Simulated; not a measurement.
**SnSb: energy and pressure over a range of volumes**

One table from this session's results is given with a row withheld; the runs are named, their logs left out.

Computed with an electronic-structure code (DFT PBE, scalar-relativistic, unless a step's input says otherwise).

### Starting point

Symmetry: Fm-3m, No. 225, cubic system. The conventional cell has a = 6.130 Å, b = 6.130 Å, c = 6.130 Å, α = 90.00°, β = 90.00°, γ = 90.00°. Around Sn (site symmetry m-3m) lie 6 Sb at 3.06 Å. Sb (site symmetry m-3m) has 6 Sn at 3.06 Å as nearest neighbours.

As a file:

```
Sn Sb
1.0
     0.00000    3.06500    3.06500
     3.06500    0.00000    3.06500
     3.06500    3.06500    0.00000
Sn Sb
1 1
Direct
  0.00000 0.00000 0.00000
  0.50000 0.50000 0.50000
```

The cell is a deposited one (Crystallography Open Database entry 9008724); the temperature and pressure of the measurement aren't taken into account, and nothing was relaxed.

Atoms are numbered in the order of the input: Sn1, Sb2.

Set-up of the first run:

Input file input.yaml:

```yaml
crystal:
  lattice:
    - [0.0, 3.0130408097, 3.0130408097]
    - [3.0130408097, 0.0, 3.0130408097]
    - [3.0130408097, 3.0130408097, 0.0]
  atoms:
    - { symbol: Sn, position: [0.0, 0.0, 0.0] }
    - { symbol: Sb, position: [0.5, 0.5, 0.5] }
kpoints:
  mp_grid: { grid: [9, 9, 9] }
scf:
  occupations: { method: fermi_dirac, width: 0.03 }
hamiltonian:
  xc: pbe
  pseudopotentials: { kind: all_electron, lapw: { basis_error: 0.001 } }
output:
  forces: true
  stress: true
  eigenvalues: true
```

Run with:

```console
$ dft run input.yaml --threads 1 --pin off --max-ram 2048MiB --backend cpu --events-out ev --progress --plain --runs-dir out
```

Among the steps run: Volume × 0.95, LAPW; Volume × 0.95, PAW; Volume × 0.95, crystal datasets; Volume × 0.975, LAPW; Volume × 0.975, PAW; Volume × 1.025, LAPW; Volume × 1.025, PAW; Volume × 1.05, LAPW; Volume × 1.05, PAW; Volume × 1.05, crystal datasets.

One table of the session follows, with a row left open; its other results are not shown here.

It belongs to the step «The equation of state». 

```
          method  volume (Å³/atom)  pressure (GPa)
            LAPW            27.354            4.89
            LAPW            28.073            3.16
            LAPW            28.793            1.64
            LAPW            29.513            0.28
            LAPW            30.233           -0.91
             PAW            27.354            4.89
             PAW            28.073            3.16
             PAW            28.793            1.63
             PAW            29.513            0.27
             PAW            30.233               ?
crystal datasets            27.354            4.89
crystal datasets            28.793            1.64
crystal datasets            30.233           -0.91
```

Estimate the missing values for PAW, 30.233.

The run gave: pressure (GPa): -0.92. In the column «pressure (GPa)» it is the lowest.

Limits of these values: Warnings in the runs' records: gradients without spin orbit, crystal datasets made.

Run times: 13 timed runs behind this (inputs of 2 atoms) needed 3.7 to 20 s of wall time each (median 7.2 s), on one thread (processor not recorded). The program was a development build.
